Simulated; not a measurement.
Energy landscape near a YSi2 structure

Theory: DFT PBE, scalar-relativistic, plane waves, PAW.

Settings: cutoff 420 eV, Γ-centred mesh 12×12×10 on the computed 3-atom cell, Gaussian smearing of 0.10 eV; no spin polarisation.

Reference cell:

```
CELL_PARAMETERS angstrom
3.83000 0.00000 0.00000
-1.91500 3.31688 0.00000
0.00000 0.00000 4.14000
ATOMIC_POSITIONS crystal
Y 0.00000 0.00000 0.00000
Si 0.33333 0.66667 0.50000
Si 0.66667 0.33333 0.50000
```

Each variant moves atoms of this cell by the vectors given, if any (Å), and then applies a symmetric strain (tensor components, Cartesian axes). The reference cell isn't relaxed at this level. Energies are per atom at zero smearing, counted from the lowest variant. Pressure is positive in compression.

1. strain (xx yy zz yz xz xy, %) -5.50 -5.50 0.50 0.00 0.00 0.00; moves: Si2 (0.000, 0.000, -0.122); Si3 (0.000, 0.000, 0.122)
2. strain (xx yy zz yz xz xy, %) 4.36 -0.97 0.04 -2.10 -0.69 -4.00; moves: Si2 (-0.001, -0.140, -0.119); Si3 (0.001, 0.140, 0.119)
3. strain (xx yy zz yz xz xy, %) 0.47 0.47 3.47 0.00 0.00 0.00
4. strain (xx yy zz yz xz xy, %) -0.21 -1.72 -1.71 -0.52 0.25 0.88; moves: Y1 (0.029, 0.016, -0.026); Si2 (0.031, -0.026, 0.054); Si3 (-0.060, 0.010, -0.028)
5. strain (xx yy zz yz xz xy, %) 0.51 0.51 -5.49 0.00 0.00 0.00; moves: Y1 (0.000, 0.000, -0.043); Si2 (0.000, 0.000, 0.201); Si3 (0.000, 0.000, -0.159)
6. strain (xx yy zz yz xz xy, %) 2.71 1.71 1.24 -1.00 0.60 0.07; moves: Y1 (-0.021, 0.041, 0.039); Si2 (0.033, 0.017, 0.007); Si3 (-0.012, -0.058, -0.047)

| result | ΔE (meV/atom) | P (GPa) | largest force (eV/Å) |
| --- | --- | --- | --- |
| A | 392.7 | 35.52 | 0.39 |
| B | 66.4 | 17.73 | 0.74 |
| C | 127.6 | 19.05 | 2.35 |
| D | 23.1 | 7.74 | 0.00 |
| E | 0.0 | 5.86 | 1.47 |
| F | 113.5 | 11.55 | 2.90 |

**Question.** Which variant gave which result?

**Answer.** A is 1, B is 5, C is 4, D is 3, E is 6, F is 2.

Time and hardware: 6 timed runs behind this (PBE single point; inputs of 3 atoms) took 3 to 30 s of wall time each (median 11 s), on one thread (processor not recorded). The program was a development build.
